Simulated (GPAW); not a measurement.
SiO2 in GPAW: the effect of target pressure

The system is SiO2.

```
Si O
1.0
     4.23317    0.00000    0.00000
     0.00000    4.23317    0.00000
     0.00000    0.00000    2.69349
Si O
2 4
Direct
  0.00000 0.00000 0.00000
  0.50000 0.50000 0.50000
  0.80684 0.19316 0.50000
  0.30684 0.30684 0.00000
  0.19316 0.80684 0.50000
  0.69316 0.69316 0.00000
```

The cell comes from a database or a generator and needn't be the stable form of this composition.

Alike in all runs:

```yaml
Program: GPAW 26.7.0
Task: relaxation of cell and atoms
Functional: PBEsol
Potentials_or_basis: PAW data sets generated in the run's folder for this functional
Cutoff: 800 eV
Basis: pw
k_mesh: 4 × 4 × 7
Occupations: fermi-dirac, width 0.05 eV
Spin: no spin polarisation
```

Each run relaxes the cell or the atoms first.

| target pressure | target pressure | relaxed volume (Å³/atom) | gap on the mesh (eV) |
| --- | --- | --- | --- |
| 0 GPa | - | 7.95 | 5.17 |
| 2 GPa | 2 GPa | 7.90 | 5.27 |
| 5 GPa | 5 GPa | 7.82 | 5.42 |
| 10 GPa | 10 GPa | 7.70 | 5.66 |
| 20 GPa | 20 GPa | ? | ? |
| 30 GPa | 30 GPa | 7.31 | 6.55 |

Question: What does the run with target pressure 20 GPa give?

Answer: Relaxed volume 7.49 Å³/atom; gap on the mesh 6.12 eV.

Worked out: In Murnaghan's law V^(-B') rises as a straight line in P. The other rows fit best with B' = 5.1, V0 = 7.95 Å³/atom and B0 = 285 GPa, which gives 7.49 Å³/atom at 20 GPa, against the run's 7.49. A parabola through the other rows of the gap on the mesh, of slope 0.0445 eV per GPa there, gives 6.12 eV, against the run's 6.12.

Caveats: the real-space grid changes only in steps as the cell moves.

Runs at the PBE level aren't shown here.

Cost: 6 timed runs behind this (PBEsol cell relaxation; inputs of 6 atoms) took 2 to 4.7 min of wall time each (median 3.3 min), on one thread of Intel Xeon 6975P-C (Granite Rapids). The hosts were shared with other jobs.
